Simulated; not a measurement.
Crystal: CSO.

```
S O C
1.0
     3.29399    1.90179    2.02352
    -3.29399    1.90179    2.02352
     0.00000   -3.80357    2.02352
S O C
1 1 1
Direct
  0.54100 0.54100 0.54100
  0.99149 0.99149 0.99149
  0.79770 0.79770 0.79770
```

The cell comes from a database or a generator and needn't be the stable form of this composition.

Base run:

* Program: an electronic-structure code
* Functional: r2SCAN0 form with a typed share of exact exchange
* Potentials or basis: built-in PAW
* Cutoff: 500 eV (not typed: the program's choice for these potentials)
* k mesh: 4 × 4 × 4
* Occupations: fermi-dirac, width 0.05 eV
* Spin: no spin polarisation

Its results: band gap on the k mesh 9.24 eV, indirect (least direct gap 9.40 eV); pressure -4.6 GPa; largest force 4.103 eV/Å.

The run is repeated on the same cell with these changes: share of exact exchange from 0.5 to 0.35. What comes out?

Band gap on the k mesh 8.08 eV, indirect (least direct gap 8.24 eV); pressure -3.8 GPa; largest force 3.384 eV/Å.

Caveats: the PAW data sets come from PBE, with cores solved anew for the run's functional, which leaves a small shift of forces and pressure; forces of over 1 eV/Å show positions far from the minimum, so gaps and moduli don't describe the material at rest; the thresholds are loose for stress.

A k mesh can miss the band edges.

Of two timed runs behind this (inputs of 3 atoms), the shorter took 17 s of wall time and the longer 20 s, on 2 threads of Intel Xeon 6975P-C (Granite Rapids). Launch command: `dft run input.yaml --threads 2 --pin off --max-ram 5632MiB --backend cpu --events-out ev --progress --plain --runs-dir out`. The hosts were shared with other jobs. The program was a development build.
